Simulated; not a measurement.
## TiAu: equation of state with r2SCAN

TiAu:

```
Au Ti
1.0
     2.98648    0.00000    0.00000
    -1.49324    2.58636    0.00000
     0.00000    0.00000    4.55402
Au Ti
1 1
Cartesian
  0.0000 1.7242 2.2770
  0.0000 0.0000 0.0000
```

Measurements of this composition are mostly on another form, of space group No. 51.

* Program: an electronic-structure code
* Task: equation of state
* Functional: r2SCAN
* Potentials or basis: all-electron LAPW, scalar-relativistic
* Basis error allowed: 0.001 eV/atom
* k mesh: 10 × 10 × 6
* Occupations: fermi-dirac, width 0.05 eV
* Spin: no spin polarisation

```
Equilibrium volume                        : 17.12 Å³/atom
Bulk modulus at fixed shape and positions : 140 GPa
Pressure derivative of the bulk modulus   : 4.8
```

Energy against volume, from the lowest point:
```csv
volume (Å³/atom),energy (meV/atom)
16.533,9.02
16.884,1.09
17.236,0.00
17.588,4.97
17.940,15.34
18.291,30.48
18.643,49.88
```

All runs of the series together: 4.9 min on 1 thread of Arm Neoverse V2, with other jobs on the host.

Caveat: the cell was scaled at fixed shape and fractional positions, which overstates the stiffness of a crystal with free parameters, most of all of layers and chains. Spin-orbit coupling is left out, which matters for the levels of Au.
